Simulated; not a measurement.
# VO2 (C2/m): relaxation of cell and atoms with RPBE+D4

Aim: the relaxation of cell and atoms of VO2 with RPBE+D4.

Program: an electronic-structure code. These are calculated values, not measurements. Logs are shortened: lines on timing, memory, paths and dates and some standing lists are left out, and cuts for length are marked.

## (1) The structure

It takes space group C2/m (No. 12, monoclinic). Conventional cell: a = 12.030 Å, b = 3.693 Å, c = 6.420 Å, α = 90.00°, β = 106.10°, γ = 90.00°. Around V (site symmetry m) lie 5 O at 1.83 to 1.92 Å. Around V (site symmetry m) lie 1 O at 1.66 Å. O (site symmetry m) is surrounded by 4 V at 1.97 to 2.18 Å. O (site symmetry m) is surrounded by 3 V at 1.83 to 1.96 Å. Around O (site symmetry m) lie 1 V at 1.66 Å. Around O (site symmetry m) lie 3 V at 1.92 to 1.97 Å.

## (2) Relaxation of cell and atoms, RPBE+D4, collinear spin, ferromagnetic start

input.yaml reads:

```yaml
crystal:
  lattice:
    - [6.015, -1.8465, 0.0]
    - [6.015, 1.8465, 0.0]
    - [-1.7803600742, 0.0, 6.1682021697]
  atoms:
    - { symbol: V, position: [0.098, 0.098, 0.7], spin: 2.0 }
    - { symbol: V, position: [0.902, 0.902, 0.3], spin: 2.0 }
    - { symbol: V, position: [0.195, 0.195, 0.275], spin: 2.0 }
    - { symbol: V, position: [0.805, 0.805, 0.725], spin: 2.0 }
    - { symbol: O, position: [0.262, 0.262, 0.627] }
    - { symbol: O, position: [0.738, 0.738, 0.373] }
    - { symbol: O, position: [0.066, 0.066, 0.405] }
    - { symbol: O, position: [0.934, 0.934, 0.595] }
    - { symbol: O, position: [0.137, 0.137, 0.009] }
    - { symbol: O, position: [0.863, 0.863, 0.991] }
    - { symbol: O, position: [0.358, 0.358, 0.271] }
    - { symbol: O, position: [0.642, 0.642, 0.729] }
hamiltonian:
  xc: rpbe
  pseudopotentials: { kind: paw }
  dispersion: d4
magnetization:
  spin_polarized: true
kpoints:
  mp_grid: { grid: [8, 8, 5] }
scf:
  occupations: { method: fermi_dirac, width: 0.05 }
output:
  forces: true
  stress: true
relax:
  f_tol: 0.01
  max_steps: 40
  cell: { stress_tol: 0.05 }
```

Potentials or basis: built-in PAW.

Command:

```console
$ dft run input.yaml --threads 4 --pin off --max-ram 11264MiB --backend cpu --events-out ev --progress --plain --runs-dir out
```

Log:

```text
Warning: RAYON_NUM_THREADS=4 ignored (pool sized by the plan → 4); use --threads N
Engine: dft, aarch64-unknown-linux-gnu
Pseudopotentials: kind: paw
Pseudopotential: V, paw, valence charge 13, recommended cutoff 420 eV (normal), V.paw
Pseudopotential: O, paw, valence charge 6, recommended cutoff 420 eV (normal), O.paw
Functional definition: RPBE
  parameter kappa = 0.804
  parameter beta = 0.06672455060314922
  exchange = rpbe_x(kappa = kappa, mu = beta*pi^2/3)
  correlation = pbe_c(beta = beta)
Crystal: 12 atoms, lattice volume = 137.017 Å³
Basis set: ecut = 420 eV, 2677 PW (Γ), exchange–correlation on 90×90×90 points (8 copies of the dense FFT grid, shifted against one another)
Bands: 66, of which v1, the nominal top of the filled ones, is band 50 counted from 1 (49 counted from 0)
Symmetry: 4 space group operations
Space group: C2/m (ITA 12), of the structure as read, at distance tolerance 5.2e-5 Å
Magnetic group: BNS 12.58 (UNI 65), of the structure as read, at distance tolerance 5.2e-5 Å
k-points: 93 of 320
Non-local potential: V, projectors of the file, l = 0: 3, l = 1: 2, l = 2: 3, l = 3: 1
Non-local potential: O, projectors of the file, l = 0: 2, l = 1: 2, l = 2: 1
PAW form: soft (Blöchl's): semilocal exchange-correlation on the pseudo side does not see the compensation charge
PAW frozen core: V, regenerated for the run's functional, and the local potential with it (the file was generated under x = pbe(κ = 0.804, μ = 0.2195149727645171), c = pbe(β = 0.06672455060314922))
PAW frozen core: O, regenerated for the run's functional, and the local potential with it (the file was generated under x = pbe(κ = 0.804, μ = 0.2195149727645171), c = pbe(β = 0.06672455060314922))
PAW one-centre angular grid: V, 590 points (default); XC on 64 Gauss nodes
PAW one-centre angular grid: O, 110 points (default); XC on 64 Gauss nodes
Initial density: superposition of atomic densities (chi_scale 0.1, normalization cell, long waves kept (reshape's long-wave potential 0.04 eV rms))
Starting moments: Σ|m| = 8 μB on 4 of 12 sites
Initial wavefunctions: pseudopotential atomic-orbital guess
Functional: x = rpbe, c = pbe(β = 0.06672455060314922)
SCF iter   1: F=—  HF=-16233.176046 eV  |F-HF|=—  |Δ(HF+E_count)|=         —  Δρ=5.18e-2 (↑3.72e-2 ↓5.18e-2)  dr2=5.78e0  dr2_m=1.39e0  M=4.000 μB ∫|m|=6.338 μB  β_m=0.30  ethr=3.10e-3  ⟨swp⟩=6.1  Hψ=42225  notcnv=0
Mixer restart at iter 1: flushing history
preconditioner: auto → Kerker (q_TF=auto, 2.589 Å⁻¹)  [metal: Δε(μ)=0.003 eV  Ē_g=10.407 eV  σ=0.050 eV  W_gap=0.01  n_scr=40 (ndim 8)  ℏωp=26.2 eV  f_vac=0.055  D(μ)=5.16/eV (n_scr^D=44)]
spin=Collinear: Kerker preconditioning applied to the charge; magnetization (m = ρ↑ − ρ↓) channel mixes plain (no charge-response kernel on spin).
SCF iter   2: F=—  HF=-16232.543231 eV  |F-HF|=—  |Δ(HF+E_count)|=   6.33e-1  Δρ=3.78e-2 (↑2.57e-2 ↓3.78e-2)  dr2=3.45e0  dr2_m=7.08e-1  M=4.000 μB ∫|m|=6.251 μB  β_m=0.60  ethr=3.10e-3  ⟨swp⟩=2.0  Hψ=15613  notcnv=0  defer=1251
SCF iter   3: F=—  HF=-16233.458545 eV  |F-HF|=—  |Δ(HF+E_count)|=   9.15e-1  Δρ=1.16e-2 (↑1.10e-2 ↓1.16e-2)  dr2=9.89e-1  dr2_m=6.91e-2  M=4.000 μB ∫|m|=5.724 μB  β_m=0.70  ethr=3.10e-3  ⟨swp⟩=2.0  Hψ=18534  notcnv=0  defer=1251
SCF iter   4: F=—  HF=-16233.292548 eV  |F-HF|=—  |Δ(HF+E_count)|=   1.66e-1  Δρ=6.78e-3 (↑6.78e-3 ↓4.35e-3)  dr2=3.17e-1  dr2_m=1.54e-2  M=4.000 μB ∫|m|=5.336 μB  β_m=0.85  ethr=9.89e-4  ⟨swp⟩=3.0  Hψ=20096  notcnv=0  defer=1025
SCF iter   5: F=—  HF=-16233.359403 eV  |F-HF|=—  |Δ(HF+E_count)|=   6.69e-2  Δρ=4.34e-3 (↑4.34e-3 ↓3.24e-3)  dr2=1.05e-1  dr2_m=1.34e-3  M=4.000 μB ∫|m|=5.085 μB  β_m=0.90  ethr=3.17e-4  ⟨swp⟩=2.1  Hψ=18431  notcnv=0  defer=1009
[... 254 lines left out ...]
Free energy (F): -16234.499021 eV
Harris-Foulkes:  -16234.499021 eV  (|F-HF|=1.02e-10)
Internal energy: -16234.455903 eV  (E = F + TS)
E sigma→0 (E₀):  -16234.477462 eV
Entropy (-TS):   -0.043118 eV (-3.593 meV/atom)
Fermi energy:    9.390481 eV
--- Per-component energies (eV) ---
  E_band       = -1073.589716
  E_kinetic    = 2746.779241
  E_local      = -9060.329341  (includes V_loc(G=0)·N_el)
  E_nonlocal   = 176.456777
  E_hartree    = 3766.009715
  E_xc         = -1114.895572
  E_vxc        = -1414.375316  (∫ρ·V_xc dr)
  E_paw        = -5734.511745  (= ΣΔE_a)
  E_vpaw       = -1054.160381  (= ΣTr[D̂ρ^β])
  E_aug_tail   = 0.020314  (compensation charges beyond the density's cutoff)
  E_ewald      = -7008.508935
  E_disp       = -5.101741  (pairwise vdW)
  E_core_change = -0.374616  (= ΣΔE_core)
  E_smearing   = -0.043118  (= −TS)
  E_closure    = -0.000000  (closes the sum)
  Σ components = -16234.499021   (vs F -16234.499021, Δ=0.00e0)
--- Forces (eV/Å), atoms counted from 1 ---
  atom   1  V      0.00420835     0.00000000     0.00042885
  atom   2  V     -0.00420835    -0.00000000    -0.00042885
  atom   3  V     -0.00051525     0.00000000     0.00411379
  atom   4  V      0.00051525    -0.00000000    -0.00411379
  atom   5  O      0.00177090    -0.00000000     0.00225472
  atom   6  O     -0.00177090     0.00000000    -0.00225472
  atom   7  O      0.00172500    -0.00000000    -0.00165914
  atom   8  O     -0.00172500     0.00000000     0.00165914
  atom   9  O     -0.00088894    -0.00000000    -0.00370506
  atom  10  O      0.00088894     0.00000000     0.00370506
  atom  11  O      0.00150885    -0.00000000    -0.00194233
  atom  12  O     -0.00150885     0.00000000     0.00194233
  max |Σ_I F_I| component: 6.51e-19 eV/Å
--- Stress (GPa, compression-positive) ---
        0.036200       0.000000      -0.002641
        0.000000       0.041507      -0.000000
       -0.002641      -0.000000       0.027868
  P = ⅓ Tr σ = 0.0352 GPa (0.352 kbar)
--- Relaxed structure (11 steps of the walk, 9 accepted, 2 SCFs on fresh bases) ---
  F+E_penalty+E_count = -16234.49902095 eV   max|allowed force component| = 4.208e-3 eV/Å   (the final SCF, on the basis selected at the relaxed cell)
  cell:  # Å, volume = 135.0506 Å³
    - [5.962902540979258, -1.845135338230114, -0.04501698409536697]
    - [5.962902540979258, 1.845135338230114, -0.04501698409536697]
    - [-1.8111034861638562, 0.0, 6.1510198761781405]
  atoms:
    - { symbol: V, position: [0.10009133944323226, 0.10009133944323226, 0.7022849790005733] }
    - { symbol: V, position: [0.8999086605567677, 0.8999086605567677, 0.29771502099942637] }
    - { symbol: V, position: [0.19624092128897652, 0.19624092128897652, 0.2782133374483567] }
    - { symbol: V, position: [0.8037590787110231, 0.8037590787110231, 0.7217866625516429] }
    - { symbol: O, position: [0.26826594634544226, 0.26826594634544226, 0.6581738086537611] }
    - { symbol: O, position: [0.7317340536545577, 0.7317340536545577, 0.3418261913462386] }
    - { symbol: O, position: [0.059355173125426146, 0.059355173125426146, 0.3678644836309056] }
    - { symbol: O, position: [0.9406448268745736, 0.9406448268745736, 0.632135516369094] }
    - { symbol: O, position: [0.13765116297003321, 0.13765116297003321, 0.005406411022723461] }
    - { symbol: O, position: [0.8623488370299668, 0.8623488370299668, 0.9945935889772767] }
    - { symbol: O, position: [0.3660319061606083, 0.3660319061606083, 0.29779428651475937] }
    - { symbol: O, position: [0.6339680938393916, 0.6339680938393916, 0.7022057134852403] }
```

It took 6.8 min on 4 threads of Arm Neoverse V2, shared host; peak memory 1.4 GiB.

What came out:

| Property | Result |
| --- | --- |
| Free energy | -16234.4990 eV |
| Relaxed volume | 11.25 Å³/atom |
| Relaxed cell | a = 6.242 Å, b = 6.242 Å, c = 6.412 Å, α = 106.07°, β = 106.07°, γ = 34.39° |
| Space group after relaxing (to 0.05 Å) | C2/m (No. 12) |
| Energy gained by relaxing | 91.1 meV/atom |
| Ionic steps | 11 |
| Pressure after relaxing | 0.0 GPa |
| Largest force after relaxing | 0.004 eV/Å |
| Net moment | 4.00 μB per cell |
| Absolute moment | 5.03 μB per cell |
| Site moments | V +0.91, +0.66; O -0.02, -0.05, -0.10 μB |

Forces on the atoms (eV/Å):
```
V    0.004  0.000  0.000
V   -0.004  0.000  0.000
V   -0.001  0.000  0.004
V    0.001  0.000 -0.004
O    0.002  0.000  0.002
O   -0.002  0.000 -0.002
O    0.002  0.000 -0.002
O   -0.002  0.000  0.002
O   -0.001  0.000 -0.004
O    0.001  0.000  0.004
O    0.002  0.000 -0.002
O   -0.002  0.000  0.002
```

The path:
| step | energy change (eV) | largest force (eV/Å) | volume (Å³) |
| --- | --- | --- | --- |
| 1 | 0.0000 | 3.1314 | 137.02 |
| 2 | -0.6726 | 1.7531 | 137.15 |
| 3 | -1.0067 | 0.4533 | 136.48 |
| 4 | -1.0287 | 1.1541 | 135.07 |
| 5 | -1.0952 | 0.0779 | 135.40 |
| 6 | -1.0985 | 0.0455 | 135.16 |
| 7 | -1.0988 | 0.0173 | 135.20 |
| 8 | -1.0991 | 0.0022 | 135.14 |
| 9 | -1.0926 | 0.0021 | 135.14 |
| 10 | -1.0930 | 0.0043 | 135.05 |
| 11 | -1.0927 | 0.0042 | 135.05 |

Final structure:
```
CELL_PARAMETERS angstrom
5.96290 -1.84514 -0.04502
5.96290 1.84514 -0.04502
-1.81110 0.00000 6.15102
ATOMIC_POSITIONS crystal
V 0.10009 0.10009 0.70228
V 0.89991 0.89991 0.29772
V 0.19624 0.19624 0.27821
V 0.80376 0.80376 0.72179
O 0.26827 0.26827 0.65817
O 0.73173 0.73173 0.34183
O 0.05936 0.05936 0.36786
O 0.94064 0.94064 0.63214
O 0.13765 0.13765 0.00541
O 0.86235 0.86235 0.99459
O 0.36603 0.36603 0.29779
O 0.63397 0.63397 0.70221
```

Caveat: the plane-wave basis is chosen anew once the cell has moved, so the energies of steps on either side of that aren't comparable; the pressure holds a Pulay correction of +0.6 GPa for the finite cutoff; the PAW data sets come from PBE, with cores solved anew for the run's functional, which leaves a small shift of forces and pressure.
